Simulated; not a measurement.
HgTe with iodine replacing Te: a ladder of calculations

Cell of run 1: a supercell of HgTe (space group P3_221) built from a computed structure from the Materials Project (it need not be an observed phase), with all atoms left at the host's positions.

```cif
data_Hg12Te11I
_symmetry_space_group_name_H-M 'C2'
_symmetry_Int_Tables_number 5
_cell_length_a 16.1528
_cell_length_b 9.3259
_cell_length_c 10.4080
_cell_angle_alpha 90.000
_cell_angle_beta 90.000
_cell_angle_gamma 90.000
loop_
_atom_site_label
_atom_site_type_symbol
_atom_site_symmetry_multiplicity
_atom_site_Wyckoff_symbol
_atom_site_fract_x
_atom_site_fract_y
_atom_site_fract_z
Hg1 Hg 2 a 0.0000 0.3442 0.0000
Hg2 Hg 4 c 0.7500 0.5942 0.0000
Hg4 Hg 2 a 0.0000 0.8442 0.0000
Hg5 Hg 4 c 0.0779 0.0779 0.6667
Hg6 Hg 4 c 0.8279 0.3279 0.6667
Hg7 Hg 4 c 0.3279 0.3279 0.6667
Hg8 Hg 4 c 0.0779 0.5779 0.6667
I I 2 b 0.0000 0.2569 0.5000
Te14 Te 4 c 0.7500 0.5069 0.5000
Te16 Te 2 b 0.0000 0.7569 0.5000
Te17 Te 4 c 0.1216 0.1216 0.1667
Te18 Te 4 c 0.8716 0.3716 0.1667
Te19 Te 4 c 0.3716 0.3716 0.1667
Te20 Te 4 c 0.1216 0.6216 0.1667
```

One atom of each set is listed; the run and its k-mesh use a cell of 24 atoms with edges of 9.33, 9.33, 10.41 Å.

Relaxed positions (PBE, cell held):

Hg1 (0.0000, 0.3023, 0.0000)
Hg2 (0.7453, 0.5926, 0.9942)
Hg4 (0.0000, 0.8472, 0.0000)
Hg5 (0.1188, 0.1057, 0.6833)
Hg6 (0.8245, 0.3416, 0.6841)
Hg7 (0.3358, 0.3265, 0.6592)
Hg8 (0.0734, 0.5820, 0.6707)
I (0.0000, 0.2344, 0.5000)
Te14 (0.7505, 0.5106, 0.4993)
Te16 (0.0000, 0.7633, 0.5000)
Te17 (0.1189, 0.1184, 0.1676)
Te18 (0.8708, 0.3708, 0.1681)
Te19 (0.3697, 0.3604, 0.1639)
Te20 (0.1208, 0.6177, 0.1660)

All runs are DFT with the program (plane waves and PAW, scalar-relativistic unless spin–orbit coupling is named, Γ-centred meshes, Fermi–Dirac smearing where given) in this cell, at cell charge +1.

Run 1: PBE, atoms at the host's positions; 420 eV, 3×3×2 k-points, smearing 0.01 eV.
Run 2: PBE, atoms relaxed; 420 eV, 3×3×2 k-points, smearing 0.01 eV.
Run 3: r2SCAN, at the relaxed atoms; 500 eV, 3×3×2 k-points, smearing 0.01 eV.

```
run  Hg5 V_zz (η)    I V_zz (η)  Te19 V_zz (η)
  1  -31.4 (0.16)  -39.1 (0.58)   -44.3 (0.70)
  2             ?             ?              ?
  3   21.3 (0.75)   33.0 (0.43)   -33.9 (0.73)
```

V_zz in 10²¹ V/m²; 3 of the 14 sets of like atoms are followed.

Q: Estimate the row of run 2.

A: Hg5: 18.83 (0.74); I: 34.4 (0.39); Te19: -32.7 (0.75). It lies nearest to run 3, from whose tensors on these sites it differs by 2.50 at most (largest principal value of the difference, on Hg5). Taken one at a time, the positions of the atoms (as given or relaxed) move the tensors on these sites by up to 31.11 (largest principal value of the change, on Te19), the functional (r2SCAN with its higher cutoff) by 2.50 (Hg5). On some sites the largest principal value moves to another axis from run to run, and the sign of V_zz can flip with it.

The defect repeats with the cell of 24 atoms, so it feels its images: sites between two images don't show the values beside a lone defect, and zeros or small values of η there can come from the images' arrangement. Hg and Te carry a gradient in the pure host already, so the values there aren't the defect's effect alone. A uniform background compensates the cell's charge. Leaving out spin–orbit coupling shifts gradients on Hg by a few per cent in wide-gap crystals, and can shift them far more where the calculated gap is small or absent, as here. The relaxation keeps the site symmetry 2 of the start, so the impurity can move only along its axis; a start off the site could end lower. With these PAW files V_zz is typically within 2 to 3 % of all-electron values, but misses above 10 % occur on I. In run 1 the atoms aren't at the calculated equilibrium (largest force 0.83 eV/Å).

Timing: 3 timed runs behind this (inputs of 24 atoms) took 96 s to 6.8 min of wall time each, on 4 threads of Arm Neoverse V1. Launch command: `dft run input.yaml --threads 4 --pin off --max-ram 8192MiB --backend cpu --events-out ev --progress --plain --runs-dir out`. The machines were shared with other jobs. The program was a development build.
